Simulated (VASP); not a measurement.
# MnO2 (P4_2/mnm) in VASP: single point with PBE+U

Aim: the single point of MnO2 with PBE+U.

Program: VASP 6.6.1. These are calculated values, not measurements. Logs are shortened: lines on timing, memory, paths and dates and some standing lists are left out, and cuts for length are marked.

## 1. The crystal as given

The structure is tetragonal, space group P4_2/mnm (No. 136). The conventional cell has a = 4.398 Å, b = 4.398 Å, c = 2.873 Å, α = 90.00°, β = 90.00°, γ = 90.00°. Around Mn (site symmetry mmm) lie 6 O at 1.88 to 1.90 Å. O (site symmetry m2m) is surrounded by 3 Mn at 1.88 to 1.90 Å.

## 2. Single point, PBE+U

The input, INCAR:

```
PREC = Accurate
ENCUT = 520
EDIFF = 1E-7
ISMEAR = 0
SIGMA = 0.1
LREAL = False
LASPH = True
NELM = 150
ALGO = Normal
ISIF = 2
LWAVE = False
LCHARG = False
LMAXMIX = 4
LDAU = True
LDAUTYPE = 2
LDAUL = 2 -1
LDAUU = 6.3 0
LDAUJ = 0 0
LDAUPRINT = 1
GGA = PE
NBANDS = 34
```

The input, KPOINTS:

```
Automatic mesh
0
Gamma
  5 5 7
```

The input, POSCAR:

```
MnO2
1.0
    4.3983000000      0.0000000000      0.0000000000
    0.0000000000      4.3983000000      0.0000000000
    0.0000000000      0.0000000000      2.8730000000
Mn O
2 4
Direct
    0.0000000000      0.0000000000      0.0000000000
    0.5000000000      0.5000000000      0.5000000000
    0.3051500000      0.3051500000      0.0000000000
    0.1948500000      0.8051500000      0.5000000000
    0.6948500000      0.6948500000      0.0000000000
    0.8051500000      0.1948500000      0.5000000000
```

Potentials or basis: VASP PAW PBE potentials, release 64 (Mn_pv, O).

Run with:

```console
$ cat potpaw_PBE.64/Mn_pv/POTCAR potpaw_PBE.64/O/POTCAR > POTCAR
$ mpirun -np 1 vasp_std > vasp.out
```

OUTCAR:

```text
PREC = Accurate
   ENCUT = 520
   EDIFF = 1E-7
   ISMEAR = 0
   LREAL = False
   LASPH = True
   NELM = 150
   ISIF = 2
   GGA = PE

 ion  position               nearest neighbor table
   1  0.000  0.000  0.000-   4 1.88   6 1.88   4 1.88   6 1.88   5 1.90   3 1.90
   2  0.500  0.500  0.500-   3 1.88   5 1.88   3 1.88   5 1.88   4 1.90   6 1.90
   3  0.305  0.305  0.000-   2 1.88   2 1.88   1 1.90
   4  0.195  0.805  0.500-   1 1.88   1 1.88   2 1.90
   5  0.695  0.695  0.000-   2 1.88   2 1.88   1 1.90
   6  0.805  0.195  0.500-   1 1.88   1 1.88   2 1.90

  LATTYP: Found a simple tetragonal cell.
 ALAT       =     4.3983000000
 C/A-ratio  =     0.6532069209

  Lattice vectors:

 A1 = (   4.3983000000,   0.0000000000,   0.0000000000)
 A2 = (   0.0000000000,   4.3983000000,   0.0000000000)
 A3 = (   0.0000000000,   0.0000000000,   2.8730000000)

Analysis of symmetry for initial positions (statically):
=====================================================================
 Subroutine PRICEL returns:
 Original cell was already a primitive cell.

 Routine SETGRP: Setting up the symmetry group for a
 simple tetragonal supercell.

 Subroutine GETGRP returns: Found 16 space group operations
 (whereof  8 operations were pure point group operations)
 out of a pool of 16 trial point group operations.

The static configuration has the point symmetry D_2h.
 The point group associated with its full space group is D_4h.

Analysis of symmetry for dynamics (positions and initial velocities):
=====================================================================
 Subroutine PRICEL returns:
 Original cell was already a primitive cell.

 Routine SETGRP: Setting up the symmetry group for a
 simple tetragonal supercell.

 Subroutine GETGRP returns: Found 16 space group operations
 (whereof  8 operations were pure point group operations)
 out of a pool of 16 trial point group operations.

The dynamic configuration has the point symmetry D_2h.
 The point group associated with its full space group is D_4h.

 Subroutine INISYM returns: Found 16 space group operations
 (whereof  8 operations are pure point group operations),
 and found     1 'primitive' translations

----------------------------------------------------------------------------------------

                                     Primitive cell

  volume of cell :      55.5783

  direct lattice vectors                    reciprocal lattice vectors
     4.398300000  0.000000000  0.000000000     0.227360571  0.000000000  0.000000000
     0.000000000  4.398300000  0.000000000     0.000000000  0.227360571  0.000000000
     0.000000000  0.000000000  2.873000000     0.000000000  0.000000000  0.348068221

  length of vectors
     4.398300000  4.398300000  2.873000000     0.227360571  0.227360571  0.348068221

  position of ions in fractional coordinates (direct lattice)
     0.000000000  0.000000000  0.000000000
     0.500000000  0.500000000  0.500000000
     0.305150000  0.305150000  0.000000000
     0.194850000  0.805150000  0.500000000
     0.694850000  0.694850000  0.000000000
     0.805150000  0.194850000  0.500000000

  ion indices of the primitive-cell ions
   primitive index   ion index
                 1           1
                 2           2
                 3           3
                 4           4
                 5           5
                 6           6

[... 105 lines left out ...]
 non-spin polarized calculation
 Gauss-broadening in eV      SIGMA  =   0.10
  energy-cutoff  :      520.00
  volume of cell :       55.58
 maximum number of plane-waves:      1510
 NGX is ok and might be reduce to    36
   NGX = 17   NGY = 17   NGZ = 11

atom =   1  type =  1  l = 2

 onsite density matrix

spin component  1

  0.6412  0.0000  0.2858  0.0000  0.0000
  0.0000  0.5081  0.0000  0.1814  0.0000
  0.2858  0.0000  0.6875  0.0000 -0.0000
  0.0000  0.1814  0.0000  0.5081  0.0000
  0.0000  0.0000 -0.0000  0.0000  0.1437

spin component  2

  0.6412  0.0000  0.2858  0.0000  0.0000
  0.0000  0.5081  0.0000  0.1814  0.0000
  0.2858  0.0000  0.6875  0.0000 -0.0000
  0.0000  0.1814  0.0000  0.5081  0.0000
  0.0000  0.0000 -0.0000  0.0000  0.1437

 occupancies and eigenvectors

  o =  0.1437  v =  0.0000  0.0000 -0.0000  0.0000 -1.0000  0.0000  0.0000  0.0000  0.0000  0.0000      0.0000  0.0000  0.0000  0.0000  0.0000  0.0000  0.0000  0.0000  0.0000  0.0000
  o =  0.1437  v =  0.0000  0.0000  0.0000  0.0000  0.0000  0.0000  0.0000 -0.0000  0.0000 -1.0000      0.0000  0.0000  0.0000  0.0000  0.0000  0.0000  0.0000  0.0000  0.0000  0.0000
  o =  0.3267  v =  0.0000  0.7071  0.0000 -0.7071  0.0000  0.0000  0.0000  0.0000  0.0000  0.0000      0.0000  0.0000  0.0000  0.0000  0.0000  0.0000  0.0000  0.0000  0.0000  0.0000
  o =  0.3267  v =  0.0000  0.0000  0.0000  0.0000  0.0000  0.0000  0.7071  0.0000 -0.7071  0.0000      0.0000  0.0000  0.0000  0.0000  0.0000  0.0000  0.0000  0.0000  0.0000  0.0000
  o =  0.3776  v =  0.0000  0.0000  0.0000  0.0000  0.0000 -0.7351  0.0000  0.6780  0.0000 -0.0000      0.0000  0.0000  0.0000  0.0000  0.0000  0.0000  0.0000  0.0000  0.0000  0.0000
  o =  0.3776  v = -0.7351  0.0000  0.6780  0.0000 -0.0000  0.0000  0.0000  0.0000  0.0000  0.0000      0.0000  0.0000  0.0000  0.0000  0.0000  0.0000  0.0000  0.0000  0.0000  0.0000
  o =  0.6895  v =  0.0000  0.0000  0.0000  0.0000  0.0000  0.0000  0.7071  0.0000  0.7071  0.0000      0.0000  0.0000  0.0000  0.0000  0.0000  0.0000  0.0000  0.0000  0.0000  0.0000
  o =  0.6895  v =  0.0000  0.7071  0.0000  0.7071  0.0000  0.0000  0.0000  0.0000  0.0000  0.0000      0.0000  0.0000  0.0000  0.0000  0.0000  0.0000  0.0000  0.0000  0.0000  0.0000
  o =  0.9511  v = -0.6780 -0.0000 -0.7351  0.0000  0.0000  0.0000  0.0000  0.0000  0.0000  0.0000      0.0000  0.0000  0.0000  0.0000  0.0000  0.0000  0.0000  0.0000  0.0000  0.0000
  o =  0.9511  v =  0.0000  0.0000  0.0000  0.0000  0.0000 -0.6780 -0.0000 -0.7351  0.0000  0.0000      0.0000  0.0000  0.0000  0.0000  0.0000  0.0000  0.0000  0.0000  0.0000  0.0000

atom =   2  type =  1  l = 2

 onsite density matrix

spin component  1

  0.6412  0.0000 -0.2858  0.0000  0.0000
  0.0000  0.5081  0.0000 -0.1814  0.0000
 -0.2858  0.0000  0.6875  0.0000 -0.0000
  0.0000 -0.1814  0.0000  0.5081  0.0000
  0.0000  0.0000 -0.0000  0.0000  0.1437

spin component  2

  0.6412  0.0000 -0.2858  0.0000  0.0000
  0.0000  0.5081  0.0000 -0.1814  0.0000
 -0.2858  0.0000  0.6875  0.0000 -0.0000
  0.0000 -0.1814  0.0000  0.5081  0.0000
  0.0000  0.0000 -0.0000  0.0000  0.1437

 occupancies and eigenvectors

  o =  0.1437  v =  0.0000 -0.0000  0.0000  0.0000  1.0000  0.0000  0.0000  0.0000  0.0000  0.0000      0.0000  0.0000  0.0000  0.0000  0.0000  0.0000  0.0000  0.0000  0.0000  0.0000
  o =  0.1437  v =  0.0000  0.0000  0.0000  0.0000  0.0000  0.0000 -0.0000  0.0000  0.0000  1.0000      0.0000  0.0000  0.0000  0.0000  0.0000  0.0000  0.0000  0.0000  0.0000  0.0000
  o =  0.3267  v =  0.0000 -0.7071  0.0000 -0.7071 -0.0000  0.0000  0.0000  0.0000  0.0000  0.0000      0.0000  0.0000  0.0000  0.0000  0.0000  0.0000  0.0000  0.0000  0.0000  0.0000
  o =  0.3267  v =  0.0000  0.0000  0.0000  0.0000  0.0000  0.0000 -0.7071  0.0000 -0.7071 -0.0000      0.0000  0.0000  0.0000  0.0000  0.0000  0.0000  0.0000  0.0000  0.0000  0.0000
  o =  0.3776  v =  0.0000  0.0000  0.0000  0.0000  0.0000 -0.7351 -0.0000 -0.6780  0.0000  0.0000      0.0000  0.0000  0.0000  0.0000  0.0000  0.0000  0.0000  0.0000  0.0000  0.0000
  o =  0.3776  v = -0.7351 -0.0000 -0.6780  0.0000  0.0000  0.0000  0.0000  0.0000  0.0000  0.0000      0.0000  0.0000  0.0000  0.0000  0.0000  0.0000  0.0000  0.0000  0.0000  0.0000
  o =  0.6895  v =  0.0000  0.0000  0.0000  0.0000  0.0000  0.0000  0.7071  0.0000 -0.7071  0.0000      0.0000  0.0000  0.0000  0.0000  0.0000  0.0000  0.0000  0.0000  0.0000  0.0000
  o =  0.6895  v =  0.0000  0.7071  0.0000 -0.7071  0.0000  0.0000  0.0000  0.0000  0.0000  0.0000      0.0000  0.0000  0.0000  0.0000  0.0000  0.0000  0.0000  0.0000  0.0000  0.0000
  o =  0.9511  v = -0.6780  0.0000  0.7351  0.0000 -0.0000  0.0000  0.0000  0.0000  0.0000  0.0000      0.0000  0.0000  0.0000  0.0000  0.0000  0.0000  0.0000  0.0000  0.0000  0.0000
  o =  0.9511  v =  0.0000  0.0000  0.0000  0.0000  0.0000 -0.6780  0.0000  0.7351  0.0000 -0.0000      0.0000  0.0000  0.0000  0.0000  0.0000  0.0000  0.0000  0.0000  0.0000  0.0000

 number of electron      49.9999980 magnetization

 Free energy of the ion-electron system (eV)
  ---------------------------------------------------
  ext. energy  EPLUGINS =         0.00000000
  ---------------------------------------------------
  free energy    TOTEN  =       -33.19402718 eV

  energy without entropy =      -33.16261198  energy(sigma->0) =      -33.17831958

 E-fermi :   4.6102     XC(G=0): -12.0286

 val. band max:        4.6047567449   @ k =   0.4000   0.2000   0.2857
 cond. band min:       4.6176647833   @ k =   0.4000   0.0000   0.4286
 fundamental gap:      0.0129080383
 Fermi energy:         4.6102291309

 k-point     1 :       0.0000    0.0000    0.0000
  band No.  band energies     occupation
      1     -44.3952      2.00000
      2     -44.3952      2.00000
      3     -43.5192      2.00000
      4     -43.5192      2.00000
      5     -42.8869      2.00000
      6     -42.8777      2.00000
[... 877 lines left out ...]
     33      17.0117      0.00000
     34      17.3398      0.00000

------------------------ aborting loop because EDIFF is reached ----------------------------------------

  FORCE on cell =-STRESS in cart. coord.  units (eV):
  Direction    XX          YY          ZZ          XY          YZ          ZX
  --------------------------------------------------------------------------------------
  -------------------------------------------------------------------------------------
  Total        1.1775472      1.1775472      6.2228972      0.0000000      0.0000000      0.0000000
  in kB       33.9456076     33.9456076    179.3898586      0.0000000      0.0000000      0.0000000
  external PRESSURE =      82.4270246 kB  Pullay stress =       0.0000000 kB

 VOLUME and BASIS-vectors are now :
 -----------------------------------------------------------------------------
  energy-cutoff  :      520.00
  volume of cell :       55.58
      direct lattice vectors                 reciprocal lattice vectors
     4.398300000  0.000000000  0.000000000     0.227360571  0.000000000  0.000000000
     0.000000000  4.398300000  0.000000000     0.000000000  0.227360571  0.000000000
     0.000000000  0.000000000  2.873000000     0.000000000  0.000000000  0.348068221

 POSITION                                       TOTAL-FORCE (eV/Angst)
 -----------------------------------------------------------------------------------
      0.00000      0.00000      0.00000         0.000000     -0.000000      0.000000
      2.19915      2.19915      1.43650         0.000000     -0.000000      0.000000
      1.34214      1.34214      0.00000        -0.063012     -0.063012     -0.000000
      0.85701      3.54129      1.43650         0.063012     -0.063012      0.000000
      3.05616      3.05616      0.00000         0.063012      0.063012      0.000000
      3.54129      0.85701      1.43650        -0.063012      0.063012      0.000000
 -----------------------------------------------------------------------------------
    total drift:                                0.000000      0.000000      0.000000

  FREE ENERGIE OF THE ION-ELECTRON SYSTEM (eV)
  ---------------------------------------------------
  free  energy   TOTEN  =       -33.1940271824 eV

  energy  without entropy=      -33.1626119834  energy(sigma->0) =      -33.17831958
```

Run time: 36 s. Hardware: 1 thread of Intel Xeon 6975P-C (Granite Rapids), shared host; peak memory 0.19 GiB.

What came out:

| Property | Result |
| --- | --- |
| Free energy | -33.1940 eV |
| Pressure | 8.2 GPa |
| Largest force | 0.089 eV/Å |
| Band gap on the k mesh | none (metal or under the smearing width) |

Forces in eV/Å, atoms in the order of the input:
```
Mn   0.000  0.000  0.000
Mn   0.000  0.000  0.000
O   -0.063 -0.063  0.000
O    0.063 -0.063  0.000
O    0.063  0.063  0.000
O   -0.063  0.063  0.000
```

Stress tensor (GPa, compression positive):
```
 3.39  0.00  0.00
 0.00  3.39  0.00
 0.00  0.00 17.94
```

Eigenvalues of the final occupation matrices:
| site | spin | trace | eigenvalues |
| --- | --- | --- | --- |
| site 1 d | 1 | 2.49 | 0.14 0.33 0.38 0.69 0.95 |
| site 1 d | 2 | 2.49 | 0.14 0.33 0.38 0.69 0.95 |
| site 2 d | 1 | 2.49 | 0.14 0.33 0.38 0.69 0.95 |
| site 2 d | 2 | 2.49 | 0.14 0.33 0.38 0.69 0.95 |

Caveat: the run has no spin polarisation; U without spin polarisation on a metal has little footing. Spin polarisation is off, so any magnetic state and its effect on volume and gap are missing.
